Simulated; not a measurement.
## LDA, PBE, PBEsol and r²SCAN on Ca

```yaml
crystal:
  lattice:
    - [0.00000, 2.79420, 2.79420]
    - [2.79420, 0.00000, 2.79420]
    - [2.79420, 2.79420, 0.00000]
  atoms:
    - { symbol: Ca, position: [0.00000, 0.00000, 0.00000] }
```

Structure: COD 9011033, as refined from experiment and not relaxed.

One fixed cell is solved with several functionals by LAPW (all electrons), scalar-relativistically. A positive pressure means that the functional wants a larger cell.

Sampling and basis: a Γ-centred 11×11×11 k mesh, Fermi–Dirac smearing of 0.05 eV, basis error target 1 meV/atom, no spin polarisation.

Problem. One of the runs gave P (GPa) = -0.20, lowest level at Γ above −25 eV, from the valence-band top or, without a gap, the Fermi level (eV) = -23.91. Which setting was it?
A. LDA
B. r²SCAN
C. PBEsol
D. PBE

Solution. B. The full set:
| setting | P (GPa) | lowest level at Γ above −25 eV, from the valence-band top or, without a gap, the Fermi level (eV) |
| --- | --- | --- |
| PBE | -0.56 | -23.02 |
| LDA | -2.13 | -22.89 |
| PBEsol | -1.16 | -22.92 |
| r²SCAN | -0.20 | -23.91 |

Timing: 4 timed runs behind this needed 1.4 to 3.6 s of wall time each, on one thread of Arm Neoverse V1 (where recorded). Launch command of the longest: `dft run input.yaml --threads 1 --pin off --max-ram 2048MiB --backend cpu --events-out ev --progress --plain --runs-dir out`. Some hosts were shared with other jobs. The program was a development build.
